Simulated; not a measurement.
**Sb2Ru: the cell at several levels of theory**

An exercise on one series of results from a longer session: the logs are not shown, and one member is left open.

Code: an electronic-structure code. PAW datasets, plane waves, zero pressure. (Simulation; spin polarisation is off.)

**The structure to begin with**

The symmetry is Pnnm (No. 58, orthorhombic); a = 5.977 Å, b = 6.718 Å, c = 3.214 Å in the conventional setting, 21.51 Å³ an atom. Sb has 3 Ru at 2.64–2.66 Å and 1 Sb at 2.89 Å; Ru has 6 Sb at 2.64–2.66 Å.

Structure file:

```
Sb Ru
1.0
     5.97687    0.00000    0.00000
     0.00000    6.71759    0.00000
     0.00000    0.00000    3.21425
Sb Ru
4 2
Direct
  0.18252 0.35842 0.00000
  0.81748 0.64158 0.00000
  0.68252 0.14158 0.50000
  0.31748 0.85842 0.50000
  0.00000 0.00000 0.00000
  0.50000 0.50000 0.50000
```

Set-up of the first run:

Input file input.yaml:

```yaml
crystal:
  lattice:
    - [5.97686552, 0.0, 0.0]
    - [0.0, 6.71758764, 0.0]
    - [0.0, 0.0, 3.21424796]
  atoms:
    - { symbol: Sb, position: [0.18251975, 0.35842278, 0.0] }
    - { symbol: Sb, position: [0.81748025, 0.64157722, 0.0] }
    - { symbol: Sb, position: [0.68251975, 0.14157722, 0.5] }
    - { symbol: Sb, position: [0.31748025, 0.85842278, 0.5] }
    - { symbol: Ru, position: [0.0, 0.0, 0.0] }
    - { symbol: Ru, position: [0.5, 0.5, 0.5] }
kpoints:
  mp_grid: { grid: [4, 4, 8] }
hamiltonian:
  xc: pbe
scf:
  occupations: { method: fermi_dirac, width: 0.02 }
relax:
  f_tol: 0.005
  cell: {}
```

Run with:

```bash
dft run input.yaml --threads 2 --pin off --max-ram 29491MiB --backend cpu --events-out ev --progress --plain --runs-dir out
```

Among the steps run: Relaxation with PBE; r2SCAN: cell and atoms; PBEsol: cell and atoms; Relaxation with LDA.

One of the session's tables, all rows but one given; the rest of the session is left out.

It belongs to the step «The cells side by side». 

| level | a (Å) | b (Å) | c (Å) | volume (Å³/atom) |
| --- | --- | --- | --- | --- |
| PBE | 6.023 | 6.749 | 3.226 | 21.855 |
| r2SCAN | 5.979 | 6.715 | 3.214 | 21.503 |
| PBEsol | ? | ? | ? | ? |
| LDA | 5.917 | 6.619 | 3.158 | 20.616 |

Q: Estimate the row for PBEsol from the others.

As computed: a (Å): 5.957; b (Å): 6.663; c (Å): 3.176; volume (Å³/atom): 21.010. In the column «a (Å)» it lies between LDA (5.917) and r2SCAN (5.979).

LDA gives the smallest cell and PBE the largest; they differ by 6.0 % in volume, a mean of 2.0 % in length.

Wall times with 6 atoms in the input: PBE relaxation, 35 s; PBEsol relaxation, 44 s; LDA relaxation, 45 s; r2SCAN relaxation, 2 min. They ran on 2 threads of AMD EPYC 7R13 (Zen 3). Each time covers all that its run computed. The hosts were shared with other jobs. The program was a development build.
